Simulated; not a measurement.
Runs of the program on PbO (Litharge). Symmetry: P4/nmm, No. 129, tetragonal system. Conventional cell: a = 3.990 Å, b = 3.990 Å, c = 5.010 Å, α = 90.00°, β = 90.00°, γ = 90.00°. Around Pb (site symmetry 4mm) lie 4 O at 2.33 Å. Around O (site symmetry -4m2) lie 4 Pb at 2.33 Å.

```tsv
task	level	spin	cell	k mesh	cutoff (eV)	points for each segment of the path	gap on the mesh (eV)	pressure (GPa)	relaxed volume (Å³/atom)	largest force (eV/Å)
band structure	BLYP	off	as given	7 × 7 × 6	420	14	1.53	6.7	-	0.25
relaxation of cell and atoms	revPBE+D3(BJ)	off	relaxed	7 × 7 × 6	420	-	1.49	0.0	19.94	-
band structure	r2SCAN	SOC, no magnetisation	as given	5 × 5 × 5	500	14	-	-0.5	-	(b)
relaxation of cell and atoms	RPBE+D4	off	relaxed	7 × 7 × 6	420	-	1.56	0.0	(a)	-
relaxation of cell and atoms	PBEsol	off	relaxed	7 × 7 × 6	420	-	1.49	0.0	20.19	-
```

Alike in all rows: potentials or basis built-in PAW; smearing fermi-dirac 0.05 eV.

Task: Fill in the values left out.

Result: (a) 20.29; (b) 0.36.

Caveats: the PAW data sets come from PBE, with cores solved anew for the run's functional, which leaves a small shift of forces and pressure; spin-orbit coupling is left out, which as a rule narrows the gap of such compounds by several tenths of an eV (some runs); odd divisions of the mesh miss points on the zone boundary, where band edges often lie, so the gap on the mesh can be too wide (some runs); the plane-wave basis is chosen anew once the cell has moved, so the energies of steps on either side of that aren't comparable (some runs); the k mesh misses the band edges, so the gap on the mesh is wider than the one along the path (some runs).

A k mesh can miss the band edges, and rows without SOC leave out spin-orbit coupling on Pb.

Runs at the PBE level aren't shown here.

Wall time of the runs with 4 atoms in the input: BLYP band structure, 16 s; revPBE+D3(BJ) cell relaxation, 41 s; PBEsol cell relaxation, 47 s; RPBE+D4 cell relaxation, 63 s; r2SCAN band structure with spin-orbit coupling, 2.6 min. They ran on 2 threads of Intel Xeon at 2.5 GHz (Skylake/Cascade Lake). Launch command: `dft run input.yaml --threads 2 --pin off --max-ram 5632MiB --backend cpu --events-out ev --progress --plain --runs-dir out`. Each time covers all that its run computed. The hosts were shared, so the times are rough. The program was a development build.
